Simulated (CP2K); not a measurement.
**ReSe2 under changes of volume**

One of the cells (20.683 Å³/atom); the others are scaled copies at fixed shape and fractional positions:

```
Re Se
1.0
     6.60650    0.00000    0.00000
    -3.25054    5.88107    0.00000
    -1.73319   -1.20207    6.38798
Re Se
4 8
Direct
  0.25260 0.69730 0.50570
  0.74740 0.30270 0.49430
  0.69620 0.69800 0.50630
  0.30380 0.30200 0.49370
  0.01070 0.87790 0.29110
  0.98930 0.12210 0.70890
  0.01700 0.63800 0.77800
  0.98300 0.36200 0.22200
  0.51250 0.64000 0.77720
  0.48750 0.36000 0.22280
  0.51070 0.87790 0.29110
  0.48930 0.12210 0.70890
```

* Program: CP2K 2026.2
* Functional: PBE
* Potentials or basis: POTENTIAL_UZH Re GTH-PBE-q15, Se GTH-PBE-q6; TZVP-MOLOPT-PBE-GTH basis
* Density cutoff: 6123 eV
* k mesh: 5 × 5 × 4
* Occupations: fermi-dirac, width 0.05 eV
* Spin: no spin polarisation

```csv
volume (Å³/atom),energy over the lowest point (meV/atom),pressure (GPa),gap on the mesh (eV),largest force (eV/Å)
19.442,133.00,19.5,0.76,4.985
19.856,88.10,15.3,0.75,4.337
20.269,53.58,11.5,0.74,3.741
20.683,28.40,8.1,0.73,3.193
21.096,?,?,?,?
21.510,2.40,2.2,0.71,2.238
21.924,0.00,-0.3,0.70,1.833
```

Task: What does the run at 21.096 Å³/atom give?

Result: Energy over the lowest point 11.62 meV/atom; pressure 5.0 GPa; gap on the mesh 0.72 eV; largest force 2.692 eV/Å.

Worked out: A Birch-Murnaghan fit of order 3 (a polynomial in V^(-2/3)) to the other rows has its minimum at 21.87 Å³/atom with B0 = V·E''(V) = 128 GPa and B' = 4.5 at fixed shape and positions, which overstates the stiffness. It gives 11.63 meV/atom at 21.096 Å³/atom, against the run's 11.62, and -dE/dV = 5.0 GPa, against 5.0. A straight line through the other rows of the gap, of slope -0.5 eV per unit of ln V, gives 0.72 eV, against the run's 0.72.

Energies are extrapolated to zero smearing.

Caveats: spin-orbit coupling is left out, which moves the levels of the heavy elements; an odd mesh through Γ misses points on the zone boundary, where band edges often lie; the basis of atomic orbitals isn't converged, which shifts pressures, moduli and gaps; forces of over 1 eV/Å show positions far from the minimum, so gaps and moduli don't describe the material at rest.

Run times: 7 timed runs behind this (PBE single point; inputs of 12 atoms) took 38 to 54 s of wall time each (median 44 s), on 8 MPI ranks of Intel Xeon 6975P-C (Granite Rapids). Launch command: `OMP_NUM_THREADS=1 mpirun -n 8 cp2k.psmp -i rese2_eos.inp -o rese2_eos.out`. The hosts were shared, so the times are rough.
